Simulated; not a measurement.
Runs of the program on TlI. The structure is cubic, space group Pm-3m (No. 221). The conventional cell has a = 4.198 Å, b = 4.198 Å, c = 4.198 Å, α = 90.00°, β = 90.00°, γ = 90.00°. Tl (site symmetry m-3m) has 8 I at 3.64 Å as nearest neighbours. I (site symmetry m-3m) is surrounded by 8 Tl at 3.64 Å.

```tsv
task	level	potentials or basis	spin	cell	k mesh	cutoff (eV)	smearing	other keys	gap on the mesh (eV)	pressure (GPa)
projected density of states	r2SCAN0	NC with PseudoDojo standard (PBE files)	off	as given	4 × 4 × 4	952	fixed	scf.mixing.preconditioner = kerker_dos	2.98	1.0
electron localisation function	RPBE	built-in PAW	SOC, no magnetisation	as given	6 × 6 × 6	420	cold 0.05 eV	-	0.86	2.7
single point	BPBE	built-in PAW	off	as given	6 × 6 × 6	420	tetrahedron uncorrected	scf.occupations.width = left out; …	1.64	1.1
atomic charges	B3LYP+D4	PseudoDojo standard (PBEsol files)	off	as given	4 × 4 × 4	952	fixed	-	(a)	6.3
single point	r2SCAN+D3(BJ)-ATM	PseudoDojo stringent (PBEsol files)	off	volume scaled by 1.15	6 × 6 × 6	1197	fermi-dirac 0.01 eV	-	(b)	-2.0
```

Task: Estimate the missing entries.

Result: (a) 2.70; (b) 2.43.

Caveats: spin-orbit coupling is left out, which as a rule narrows the gap of such compounds by several tenths of an eV (some runs); the potentials were made for another functional, which shifts forces and pressure (some runs); the thresholds are loose for stress (some runs); the PAW data sets come from PBE, with cores solved anew for the run's functional, which leaves a small shift of forces and pressure (some runs); the meta-GGA runs on potentials made for a GGA (some runs).

A k mesh can miss the band edges, and rows without SOC leave out spin-orbit coupling on I, Tl.

The runs don't all hold the same shells in valence.

Runs at the PBE level aren't shown here.

Time and hardware: 5 timed runs behind this (inputs of 2 atoms) took 2 to 90 s of wall time each (median 22 s), on one thread of Arm Neoverse V1. Among them: BPBE single point, 2 s. Launch command: `dft run input.yaml --threads 1 --pin off --max-ram 2560MiB --backend cpu --events-out ev --progress --plain --runs-dir out`. The hosts were shared, and the program was a development build.
